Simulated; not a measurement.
NbIr: what symmetry allows forces and stress to be

```
Nb Ir
1.0
     2.84894    0.00000    0.00000
     0.00000    2.83857    0.00000
     0.00000    0.00000    3.91519
Nb Ir
1 1
Cartesian
  1.3244 1.4193 1.9576
  0.1000 0.0000 0.0000
```

Computed with an electronic-structure code, DFT PBE, scalar-relativistic, plane waves, PAW.

Cutoff 420 eV; k points 14×14×10 on the computed 2-atom cell (Γ-centred); Gaussian smearing, width 0.10 eV; no spin polarisation.

This distorted cell has space group Pmm2, with 4 operations.

Question: Without a calculation: in which directions can each atom feel a force?

Answer: A force must be left unchanged by every operation that keeps its atom in place, so it lies in the space that those operations leave fixed. Atoms that the group maps onto each other feel forces of one size.
| atom | site symmetry | operations at the site | equivalent to atom | allowed force (Cartesian) |
| --- | --- | --- | --- | --- |
| Nb1 | mm2 | 4 | 1 | along (1.00, 0.00, 0.00) |
| Ir2 | mm2 | 4 | 2 | along (1.00, 0.00, 0.00) |

That leaves 2 independent force components of 6, tied by 1 condition that the forces sum to zero, so 1 remains. A relaxation in this cell that keeps the symmetry moves the atoms in these directions alone.

Question: And the stress tensor?

Answer: It must be invariant under the point group, which leaves 3 independent components: yz, xz, xy vanish.

Question: Do the computed values obey this?

Answer: Yes. Forces (eV/Å):
```
Nb1  0.998  0.000  0.000
Ir2 -0.998  0.000  0.000
```

Stress (GPa, compression positive, xx yy zz yz xz xy): 5.94 7.64 4.23 0.00 0.00 0.00. The program imposes the same operations on density, forces and stress, so this confirms the analysis and is no independent test of the calculation.

Spin–orbit coupling is left out, which can shift energies with elements as heavy as these.

The PBE single point behind this (2 atoms in its input) took 39 s on one thread (processor not recorded). The program was a development build.
